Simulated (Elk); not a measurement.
**Core levels of TbTe**

```yaml
crystal:
  lattice:
    - [0.00000, 3.05500, 3.05500]
    - [3.05500, 0.00000, 3.05500]
    - [3.05500, 3.05500, 0.00000]
  atoms:
    - { symbol: Tb, position: [0.00000, 0.00000, 0.00000] }
    - { symbol: Te, position: [0.50000, 0.50000, 0.50000] }
```

Atoms are numbered in the order listed.

The geometry is COD entry 1539731, unchecked; take it as a test cell.

Semilocal functionals without a Hubbard term describe localised f shells poorly; where the shell is localised, the real material differs.

Runs of this kind can end on a higher state of the open shell or of the magnetic order, so this needn't be the ground state of the method.

Method: DFT, PBE, all-electron APW+lo, Dirac cores, scalar-relativistic bands in Elk 11.2.3 with local patches.

Sampling and basis: a Γ-centred 8×8×8 k mesh, Fermi–Dirac smearing of 0.0816 eV, R·Kmax = 8 on the mean sphere radius, lmax = 10, spin-polarised from start moments Tb1 up, ending with a cell moment of 5.53 μB; no run of a second program bears this one out, and levels, gaps and moments can depend on Elk's basis and start.

Levels are Kohn–Sham eigenvalues in eV below the Fermi level. Cores are solved by the Dirac equation on point nuclei, without Breit or QED terms; the bands are scalar-relativistic. These are initial-state values: measured binding energies are usually larger (except deep s levels of the heaviest atoms), while splittings and shifts carry over better.

Te2 (sphere radius 2.56 bohr, 50.04 e inside): 1s 31602.9, 2s 4841.2, 2p1/2 4535.4, 2p3/2 4260.9, 3s 960.11, 3p1/2 834.43, 3p3/2 783.26, 3d3/2 561.66, 3d5/2 550.96, 4s 160.08, 4p1/2 116.90, 4p3/2 107.19

Problem. List the core levels of Tb1.

Solution. 1s 51805.6, 2s 8582.9, 2p1/2 8155.5, 2p3/2 7408.9, 3s 1903.73, 3p1/2 1718.08, 3p3/2 1563.95, 3d3/2 1244.45, 3d5/2 1210.83, 4s 376.75, 4p1/2 304.00, 4p3/2 269.61, 4d3/2 149.86, 4d5/2 143.63.

Problem. What are the spin–orbit splittings of the core shells of Te2?

Solution. 2p 274.5 eV, 3p 51.2 eV, 3d 10.7 eV, 4p 9.7 eV.

Time and hardware: the Elk run behind this (2 atoms in its input) took 5.7 min on one thread (processor not recorded).
